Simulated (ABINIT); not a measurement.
The system is SiC (Moissanite 3C).

```
CELL_PARAMETERS angstrom
0.00000 2.17900 2.17900
2.17900 0.00000 2.17900
2.17900 2.17900 0.00000
ATOMIC_POSITIONS crystal
Si 0.00000 0.00000 0.00000
C 0.75000 0.75000 0.75000
```

Base run:

* Program: ABINIT 10.8.3 (patched build)
* Functional: revPBE
* Potentials or basis: JTH PAW PBE v2.0
* Cutoff: 626 eV
* k mesh: 10 × 10 × 10
* Occupations: fermi-dirac, width 0.05 eV
* Spin: no spin polarisation

Its results: band gap on the k mesh 1.37 eV, indirect (least direct gap 4.58 eV); pressure 5.1 GPa.

**Question.** After a change of settings the same cell gave: band gap on the k mesh 1.70 eV, indirect (least direct gap 4.85 eV); pressure 8.1 GPa. Which change was it?
A. functional from revPBE to PBEsol
B. functional from revPBE to BLYP
C. functional from revPBE to RPBE
D. functional from revPBE to WC

**Answer.** B.

Caveats: the PAW data sets were made with another functional, which shifts forces and pressure a little.

Runs at the PBE level aren't shown here.

Run times: 10 timed runs behind this (inputs of 2 atoms) took 8 to 36 s of wall time each (median 11 s), on one thread of Arm Neoverse V2. For example: revPBE single point, 9 s; WC single point, 9.1 s; BLYP single point, 11 s; PBEsol single point, 12 s. This isn't a like-for-like benchmark. The hosts were shared with other jobs.
